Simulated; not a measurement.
## Sn3Bi: moving Bi off its site

Sn3Bi, Pm-3m, a = 4.883 Å. The structure is a Materials Project entry; whether it is the stable form wasn't checked. The program: PBE, PAW, 420 eV, Γ-centred 10×10×10 mesh on 4 atoms, Gaussian smearing 0.15 eV; no spin polarisation.

```yaml
crystal:
  lattice:
    - [4.88301, 0.00000, 0.00000]
    - [0.00000, 4.88301, 0.00000]
    - [0.00000, 0.00000, 4.88301]
  atoms:
    - { symbol: Sn, position: [0.00000, 0.50000, 0.50000] }
    - { symbol: Sn, position: [0.50000, 0.00000, 0.50000] }
    - { symbol: Sn, position: [0.50000, 0.50000, 0.00000] }
    - { symbol: Bi, position: [0.00000, 0.00000, 0.00000] }
```

Atom 4 (Bi) moves by x along the unit vector (0.000, 0.000, 1.000), with its periodic images; all else is held. y is the free energy of the cell over the start, F the force along the path summed over the moved atoms. Symmetry makes y even in x.

```
 x (Å) y (meV) F (eV/Å)
-0.100     4.85      0.10
-0.060     1.73      0.06
-0.020     0.19      0.02
 0.000     0.00      0.00
 0.040        ?         ?
 0.070     2.36     -0.07
 0.080     3.09     -0.08
 0.090     3.92     -0.09
```

Problem. Fit y = c2 x² + c4 x⁴ to the energies of the other rows, give the force constant, and predict energy and force of the missing row.

Solution. Least squares on the rows shown. y = 478.4 x² + 665.5 x⁴. The force constant is 2 c2 = 0.957 eV/Å² (for all images moving together, not for a lone atom). The force −dy/dx at the missing row is -0.04 eV/Å (computed -0.04). At x = 0.040 the fit asked for gives 0.77 meV. The run gave 0.77 meV, the same to the digits shown.

Spin–orbit coupling is left out, which can shift energies with elements as heavy as these.

Cost: 8 runs of about 5.4 core-minutes in all, on Arm Neoverse V1 (shared hosts).